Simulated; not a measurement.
# PaCl₅

Method: r²SCAN, scalar-relativistic; no spin polarisation; PAW, 500 eV, 4×4×4 k-mesh, Gaussian smearing of 0.05 eV; PAW files: the program's generated set soft_2.

```
Pa Cl
1.0
     4.13261   -5.88212   -0.01108
     4.13261    5.88212   -0.01108
    -2.32373    0.00000    8.13147
Pa Cl
2 10
Cartesian
  3.5517 -5.0601 2.0218
  2.3898 5.0601 6.0875
  3.5517 -2.5552 2.0218
  2.3898 2.5552 6.0875
  1.8041 0.7283 2.7200
  5.2993 0.7283 1.3236
  4.1374 -0.7283 5.3893
  0.6422 -0.7283 6.7858
  2.8161 -4.4015 4.5782
  1.9635 -4.4015 7.5969
  3.1254 4.4015 3.5311
  3.9780 4.4015 0.5124
```

The chain of runs began from a cell as deposited in COD, expanded in volume.

The cell above was scaled in volume, and shape and atoms were relaxed at each volume within its symmetry. Energies are counted from the cell above.

At this volume the pressure is -0.07 GPa.

| V (Å³/atom) | ΔE (meV/atom) | P (GPa) | gap on the mesh (eV) |
| --- | --- | --- | --- |
| 31.60 | 0.6 | 0.20 | 2.68 |
| 32.26 | 0.0 | 0.06 | 2.69 |
| 32.92 | 0.0 | -0.07 | 2.69 |
| 33.58 | ? | ? | ? |
| 34.24 | 1.0 | -0.18 | 2.70 |
| 35.22 | 2.2 | -0.23 | 2.71 |

Problem. Fill in the withheld row.

Solution. ΔE (meV/atom): 0.3, P (GPa): -0.12, gap on the mesh (eV): 2.70.

Problem. Can a bulk modulus be trusted from these points?

Solution. No. The energies are smooth (scatter 0.00 meV/atom), but the fit's B0′ of 12.4 is out of the usual range: the curve is too flat or too lopsided over this range, as for soft or weakly bound crystals, and a third-order form can't fix it.

These numbers lack spin–orbit coupling. The structure is built of weakly bound chains, and this functional has no dispersion term, so their spacing and all that hangs on it (volume, the soft elastic constants, low modes, dielectric constants) are poorly given.

Wall-clock times with 12 atoms in the input, where recorded: r2SCAN single point, 36 s; r2SCAN fixed-volume relaxation (5 runs), 50 to 64 s each. They ran on 8 threads (processor not recorded). This isn't a like-for-like benchmark. The program was a development build.
